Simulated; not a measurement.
## TeAs: computed properties

These are results of DFT r2SCAN, scalar-relativistic, plane waves, PAW, not measurements.

Plane waves to 500 eV, a k mesh through Γ of 12×12×12 on the computed 2-atom cell and Gaussian smearing (0.10 eV); no spin polarisation.

The structure is relaxed at this level of theory with its symmetry kept. Whether it is the stable form of this composition wasn't checked.

It takes space group Fm-3m (No. 225, cubic). The conventional cell has a = 5.904 Å, b = 5.904 Å, c = 5.904 Å, α = 90.00°, β = 90.00°, γ = 90.00°. Around Te (site symmetry m-3m) lie 6 As at 2.95 Å. As (site symmetry m-3m) is surrounded by 6 Te at 2.95 Å.

```json
{
  "Volume per atom": "25.73 Å³",
  "Formation energy from the elements' standard states (uncorrected)": "+0.156 eV/atom",
  "Generalised Kohn–Sham band gap": "none (metal)",
  "Density of states at the Fermi level": "1.01 states/eV per cell",
  "Löwdin character within 0.5 eV of the Fermi level": "As 4p 59 %, Te 5p 30 %",
  "Bulk modulus": "69 GPa",
  "Its pressure derivative": "4.7",
  "Bader charges (e)": "Te (1 in the cell) 0.07, As (1 in the cell) -0.07"
}
```

Spin-orbit coupling is left out, which matters for the bands of heavy elements.

Cost: 6 runs of about 2.1 core-minutes in all, on Arm Neoverse V1 (shared hosts).